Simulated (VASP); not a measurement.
# FeSi2 (Linzhiite) (P4/mmm) in VASP: notebook, part 2 of 2

VASP 6.6.1. The steps go on from the part before.

## (4) Single point, r2SCAN, collinear spin, ferromagnetic start

Contents of INCAR:

```
  PREC = Accurate
  ENCUT = 450
  EDIFF = 0.01
  ISMEAR = 0
  SIGMA = 0.05
  LREAL = False
  LASPH = True
  NELM = 100
  ALGO = Normal
  ISIF = 2
  LWAVE = False
  LCHARG = False
  ISPIN = 2
  MAGMOM = 3 0 0
  LORBIT = 11
  LMAXMIX = 4
  METAGGA = R2SCAN
  LMIXTAU = True
  NBANDS = 19
  ADDGRID = False
```

Contents of KPOINTS:

```
regular mesh
0
Gamma
  4 4 2
```

Contents of POSCAR:

```
FeSi2
1.0
    2.6840000000      0.0000000000      0.0000000000
    0.0000000000      2.6840000000      0.0000000000
    0.0000000000      0.0000000000      5.1280000000
Fe Si
1 2
Direct
    0.0068590000      0.0204640000     -0.0048590000
    0.4922930000      0.4837960000      0.7126410000
    0.5107380000      0.4855670000      0.2782310000
```

Potentials or basis: VASP PAW PBE potentials, release 64 (Fe, Si).

Started as:

```
$ cat potpaw_PBE.64/Fe/POTCAR potpaw_PBE.64/Si/POTCAR > POTCAR
$ mpirun -np 1 vasp_std > vasp.out
```

OUTCAR:

```text
PREC = Accurate
   ENCUT = 450
   EDIFF = 0.01
   ISMEAR = 0
   LREAL = False
   LASPH = True
   NELM = 100
   ISIF = 2
   ISPIN = 2
   LORBIT = 11
   METAGGA = R2SCAN

 Found     20 irreducible k-points:

 Following reciprocal coordinates:
            Coordinates               Weight
  0.000000  0.000000  0.000000      1.000000
  0.250000  0.000000  0.000000      2.000000
  0.000000  0.250000  0.000000      2.000000
  0.500000  0.000000  0.000000      1.000000
  0.000000  0.500000  0.000000      1.000000
  0.250000  0.250000  0.000000      2.000000
   k-points           NKPTS =     20   k-points in BZ     NKDIM =     20   number of bands    NBANDS=     19
   number of dos      NEDOS =    301   number of ions     NIONS =      3
   total plane-waves  NPLWV =  14400
   dimension x,y,z NGX =    20 NGY =   20 NGZ =   36
   dimension x,y,z NGXF=    40 NGYF=   40 NGZF=   72
   ions per type =               1   2
   NGX,Y,Z   is equivalent  to a cutoff of  12.39, 12.39, 11.67 a.u.
   NGXF,Y,Z  is equivalent  to a cutoff of  24.78, 24.78, 23.34 a.u.
 SYSTEM =  unknown system
   PREC   = accura    normal or accurate (medium, high low for compatibility)
   ISTART =      0    job   : 0-new  1-cont  2-samecut
   ICHARG =      2    charge: 1-file 2-atom 10-const
   ISPIN  =      2    spin polarized calculation?
   LNONCOLLINEAR =      F non collinear calculations
   LSORBIT =      F    spin-orbit coupling
   LASPH  =      T    aspherical Exc in radial PAW
   ENCUT  =  450.0 eV  33.07 Ry    5.75 a.u.   4.64  4.64  8.87*2*pi/ulx,y,z
   NELM   =    100;   NELMIN=  2; NELMDL= -5     # of ELM steps
   EDIFF  = 0.1E-01   stopping-criterion for ELM
   LREAL  =      F    real-space projection
   EDIFFG = 0.1E+00   stopping-criterion for IOM
   NSW    =      0    number of steps for IOM
   IBRION =     -1    ionic relax: 0-MD 1-quasi-New 2-CG
   NFREE  =      0    steps in history (QN), initial steepest desc. (CG)
   ISIF   =      2    stress and relaxation
   ISYM   =      2    0-nonsym 1-usesym 2-fastsym
   POTIM  = 0.5000    time-step for ionic-motion
   TEBEG  =    0.0;   TEEND  =   0.0 temperature during run
   PSTRESS=    0.0 pullay stress
   NELECT =      16.0000    total number of electrons
   NUPDOWN=      -1.0000    fix difference up-down
   EMIN   =  10.00;   EMAX   =-10.00  energy-range for DOS
   EFERMI =   0.00;   METHOD = LEGACY
   ISMEAR =     0;   SIGMA  =   0.05  broadening in eV -4-tet -1-fermi 0-gaus
[... 38 lines left out ...]
 fundamental gap:      0.1388088787
 Fermi energy:         9.9044645345

 spin component 1

 k-point     1 :       0.0000    0.0000    0.0000
  band No.  band energies     occupation
      1      -4.7551      1.00000
      2       0.3711      1.00000
      3       1.5242      1.00000
      4       6.3572      1.00000
      5       7.8957      1.00000
      6       8.3681      1.00000
[... 109 lines left out ...]
      6       6.8771      1.00000
[... 11 lines left out ...]
     18      23.8206      0.00000
     19      27.3360      0.00000

 [... further k-points ...]

 spin component 2

 k-point     1 :       0.0000    0.0000    0.0000
  band No.  band energies     occupation
      1      -4.7071      1.00000
      2       0.3380      1.00000
      3       1.6236      1.00000
      4       6.9788      1.00000
      5       8.4065      1.00000
      6       8.6599      1.00000
[... 109 lines left out ...]
      6       6.9754      1.00000
[... 11 lines left out ...]
     18      23.7813      0.00000
     19      27.4115      0.00000

 [... further k-points ...]

------------------------ aborting loop because EDIFF is reached ----------------------------------------

  FORCE on cell =-STRESS in cart. coord.  units (eV):
  Direction    XX          YY          ZZ          XY          YZ          ZX
  --------------------------------------------------------------------------------------
  -------------------------------------------------------------------------------------
  Total        0.0923193      0.0704731     -0.0952627      0.0501859     -0.0309806     -0.2529654
  in kB        4.0039617      3.0564748     -4.1316210      2.1766040     -1.3436522    -10.9713131
  external PRESSURE =       0.9762719 kB  Pullay stress =       0.0000000 kB

 VOLUME and BASIS-vectors are now :
 -----------------------------------------------------------------------------
  energy-cutoff  :      450.00
  volume of cell :       36.94
      direct lattice vectors                 reciprocal lattice vectors
     2.684000000  0.000000000  0.000000000     0.372578241  0.000000000  0.000000000
     0.000000000  2.684000000  0.000000000     0.000000000  0.372578241  0.000000000
     0.000000000  0.000000000  5.128000000     0.000000000  0.000000000  0.195007800

 POSITION                                       TOTAL-FORCE (eV/Angst)
 -----------------------------------------------------------------------------------
      0.01841      0.05493      5.10308        -0.114295     -0.737838      0.035552
      1.32131      1.29851      3.65442         0.162012      0.381457      1.662846
      1.37082      1.30326      1.42677        -0.047717      0.356381     -1.698398
 -----------------------------------------------------------------------------------
    total drift:                               -0.000971      0.006461      0.000915

  FREE ENERGIE OF THE ION-ELECTRON SYSTEM (eV)
  ---------------------------------------------------
  free  energy   TOTEN  =       -32.2294153491 eV

  energy  without entropy=      -32.2291827801  energy(sigma->0) =      -32.22929906

 total charge

# of ion       s       p       d       tot
------------------------------------------
    1        0.450   0.686   6.633   7.769
    2        0.722   0.932   0.000   1.654
    3        0.721   0.931   0.000   1.653
--------------------------------------------------
tot          1.893   2.549   6.633  11.075

 magnetization (x)

# of ion       s       p       d       tot
------------------------------------------
    1       -0.002  -0.009   0.352   0.340
    2       -0.003   0.004   0.000   0.001
    3       -0.003   0.004   0.000   0.001
--------------------------------------------------
tot         -0.009  -0.001   0.352   0.342
```

OSZICAR:

```text
N       E                     dE             d eps       ncg     rms          rms(c)
DAV:   1     0.440218628260E+02    0.44022E+02   -0.61587E+03  1552   0.752E+02
DAV:   2    -0.312225956577E+02   -0.75244E+02   -0.64584E+02  1580   0.171E+02
DAV:   3    -0.348825552703E+02   -0.36600E+01   -0.35401E+01  1866   0.423E+01
DAV:   4    -0.349372588052E+02   -0.54704E-01   -0.54575E-01  1789   0.470E+00
DAV:   5    -0.349381343089E+02   -0.87550E-03   -0.87535E-03  1667   0.697E-01    0.189E+01
DAV:   6    -0.387352425138E+02   -0.37971E+01   -0.22267E+01  1807   0.865E+01    0.262E+01
DAV:   7    -0.319912266064E+02    0.67440E+01   -0.11351E+01  1964   0.680E+01    0.515E+00
DAV:   8    -0.321485553810E+02   -0.15733E+00   -0.59526E-01  1856   0.532E+00    0.336E+00
DAV:   9    -0.321940617457E+02   -0.45506E-01   -0.16273E-01  1761   0.594E+00    0.166E+00
DAV:  10    -0.322253537303E+02   -0.31292E-01   -0.27138E-02  1690   0.187E+00    0.794E-01
DAV:  11    -0.322294153491E+02   -0.40616E-02   -0.20091E-03   870   0.530E-01
   1 F= -.32229415E+02 E0= -.32229299E+02  d E =-.232569E-03  mag=     0.3950
```

stdout:

```text
POSCAR found type information on POSCAR FeSi
 POSCAR found :  2 types and       3 ions
 scaLAPACK will be used
 -----------------------------------------------------------------------------
|                                                                             |
|                                                                             |
|     You enforced a specific xc type in the INCAR file but a different       |
|     I HOPE YOU KNOW WHAT YOU ARE DOING!                                     |
|                                                                             |
 -----------------------------------------------------------------------------

 LDA part: xc-table for (None), standard interpolation
 POSCAR, INCAR and KPOINTS ok, starting setup
 FFT: planning ... GRIDC
 FFT: planning ... GRID_SOFT
 FFT: planning ... GRID
 WAVECAR not read
 entering main loop
```

Hardware: 1 thread of Intel Xeon 6975P-C (Granite Rapids), shared host.

These settings aren't checked as converged: the numbers below hold their error.

What came out:

| Property | Result |
| --- | --- |
| Free energy | -32.2294 eV |
| Pressure | 0.1 GPa |
| Largest force | 1.736 eV/Å |
| Band gap on the k mesh | none (metal or under the smearing width) |
| Net moment | 0.38 μB per cell |
| Site moments | Fe +0.34; Si +0.00 μB |
| Valence electrons inside the program's atomic spheres | Fe 7.77; Si 1.65 |

Caveat: the k mesh is coarse (spacing up to 0.61 Å⁻¹), so the values aren't converged; the PAW data sets were made with another functional, which shifts forces and pressure a little.

## (5) Single point, r2SCAN, collinear spin, ferromagnetic start

INCAR: that of step 4 with these lines changed.

```diff
@@ -2,3 +2,3 @@
   ENCUT = 450
-  EDIFF = 0.01
+  EDIFF = 0.001
   ISMEAR = 0
```

KPOINTS is that of step 4.

Contents of POSCAR:

```
FeSi2
1.0
    2.6840000000      0.0000000000      0.0000000000
    0.0000000000      2.6840000000      0.0000000000
    0.0000000000      0.0000000000      5.1280000000
Fe Si
1 2
Direct
    0.0000000000      0.0000000000      0.0000000000
    0.5000000000      0.5000000000      0.7300000000
    0.5000000000      0.5000000000      0.2700000000
```

Started as:

```
$ cat potpaw_PBE.64/Fe/POTCAR potpaw_PBE.64/Si/POTCAR > POTCAR
$ mpirun -np 1 vasp_std > vasp.out
```

Hardware: 1 thread of Intel Xeon 6975P-C (Granite Rapids), shared host.

These settings aren't checked as converged: the numbers below hold their error.

What came out:

```
Free energy                                           : -32.3841 eV
Pressure                                              : 1.6 GPa
Largest force                                         : 0.039 eV/Å
Band gap on the k mesh                                : none (metal or under the smearing width)
Net moment                                            : 0.39 μB per cell
Site moments                                          : Fe +0.42; Si -0.01 μB
Valence electrons inside the program's atomic spheres : Fe 7.89; Si 1.64
```

Caveat: the k mesh is coarse (spacing up to 0.61 Å⁻¹), so the values aren't converged; the PAW data sets were made with another functional, which shifts forces and pressure a little.
